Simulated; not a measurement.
The cell is a 6-atom cell of SnO₂ started from a crystallographic database; cell and atoms were relaxed with r2SCAN. Space group P4_2/mnm (No. 136), tetragonal; conventional cell a = 4.760 Å, c = 3.200 Å, 12.09 Å³ an atom. Sn has 6 O at 2.06–2.07 Å; O has 3 Sn at 2.06–2.07 Å.

```cif
data_structure
_symmetry_space_group_name_H-M 'P 1'
_symmetry_Int_Tables_number 1
_cell_length_a 4.7605
_cell_length_b 4.7605
_cell_length_c 3.2002
_cell_angle_alpha 90.000
_cell_angle_beta 90.000
_cell_angle_gamma 90.000
_cell_volume 72.52
loop_
_atom_site_label
_atom_site_type_symbol
_atom_site_fract_x
_atom_site_fract_y
_atom_site_fract_z
_atom_site_occupancy
Sn1 Sn 0.00000 0.00000 0.00000 1
Sn2 Sn 0.50000 0.50000 0.50000 1
O1 O 0.30588 0.30588 0.00000 1
O2 O 0.19412 0.80588 0.50000 1
O3 O 0.69412 0.69412 0.00000 1
O4 O 0.80588 0.19412 0.50000 1
```

The questions ask for values computed with a plane-wave code on this geometry. (Simulation; no magnetic order is allowed.)

Task: Is there a gap with PBE, and of what kind?

Result: The PBE gap is direct at Γ: 1.10 eV.

Task: Estimate the gap with LDA on 6×6×8.

Result: LDA gives a direct gap of 0.95 eV at Γ. The gap differs by -0.15 eV from PBE's.

Task: Estimate the gap with r2SCAN on 6×6×8.

Result: With r2SCAN the gap is 1.77 eV and direct, at Γ. The gap differs by +0.67 eV from PBE's.

Task: How strongly does the crystal screen a field with clamped ions (PBE)?

Result: The electronic dielectric tensor ε∞ is 4.44 along x and y, 4.76 along z. Born charges, averaged over directions: Sn +4.28, O -2.14 e.

Task: Relaxed again with PBEsol, is the cell stable at the zone centre, and where do its optical modes lie?

Result: All optical modes at Γ are real, from 104 to 733 cm⁻¹ without the longitudinal term; this says nothing of other wave vectors. The long-range field leaves the highest mode where it is. The program warns that the force constants, and all that is formed from them, aren't settled on this k mesh.

Task: What do these levels agree on?

Result: All these functionals give a gap of the same kind, direct.

Task: How do these values compare with experiment?

Result:
Comparison with experiment:
- Gap, measured 3.6 eV: PBE 1.10 (-2.50), LDA 0.95 (-2.65), r2SCAN 1.77 (-1.83), PBE+SOC 1.10 (-2.50) eV. Source: 3.6 eV (experimental gap quoted from earlier work; literature value quoted in passing in the paper's theory part; sample, method and temperature not given; quoted in “Study on the Photocatalytic Properties of Flower-Shaped SnO₂”, 2022, pmc:9565917).
Measured gaps include zero-point and thermal shifts, optical ones also the exciton binding, and spin-orbit coupling, which only the levels marked +SOC hold. Reports marked as nanostructured, strained, doped, implanted or mixed samples, and transport gaps, were set aside.

Set aside, since their points miss a band edge that the other levels read or their mesh is too coarse: r2SCANh, HSE06, DDH-PBE0, PBE0.

Run times: 9 timed runs behind this took 4.6 to 92 s of wall time each (median 27 s), on 2 threads of AMD EPYC 7R13 (Zen 3), plus one NVIDIA H100 GPU for one of the runs. For example: LDA single point (6 atoms), 4.6 s on 2 threads; PBE band structure (6 atoms), 5.9 s on 2 threads; r2SCAN single point (6 atoms), 9.3 s on 2 threads; PBEsol relaxation (6 atoms), 27 s on 2 threads; r2SCAN relaxation (6 atoms), 29 s on 2 threads; PBEsol phonon run, 92 s on 2 threads. Launch command of the longest: `dft run input.yaml --threads 2 --pin off --max-ram 29491MiB --backend cpu --events-out ev --progress --plain --runs-dir out`. The times give a sense of scale, and aren't a controlled comparison. The hosts were shared, and the program was a development build.
